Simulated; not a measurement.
One structure type, 3 elements: MgH12SO9, MgH12SeO9, MgTeH12O9

The numbers come from a DFT calculation (PBE, plane waves and PAW, scalar-relativistic, 420 eV cutoff). The cells come from the Materials Project (computed, not necessarily observed phases), with the atoms as given. Forces reach 0.3 eV/Å in them. Spin–orbit coupling is left out. All compounds take space group R3 with the same Wyckoff sites and nearly the same cell shape, and differ in the element M (S, Se, Te). Sites are named by their Wyckoff letter. V_zz in 10²¹ V/m².

```csv
M,compound,source,cell edges (Å),first shell of Mg on a,Mg on a: V_zz (η),M on a: V_zz (η)
S,MgH12SO9,MP,"8.842, 9.164",6 O at 2.07–2.16 Å,?,?
Se,MgH12SeO9,MP,"8.977, 9.064",6 O at 2.08–2.15 Å,-0.085 (0.00),-32.8 (0.00)
Te,MgTeH12O9,MP,"9.047, 9.034",6 O at 2.09–2.15 Å,-0.13 (0.00),-41.4 (0.00)
```

Problem. Estimate the values withheld for MgH12SO9.

Solution. Mg on a: -0.067 (0.00); S on a: -20.9 (0.00).

Time and hardware: 3 timed runs behind this (inputs of 23 atoms) took 23 to 32 s of wall time each, on one thread of Arm Neoverse V2. The hosts were shared, so the times are rough. The program was a development build.
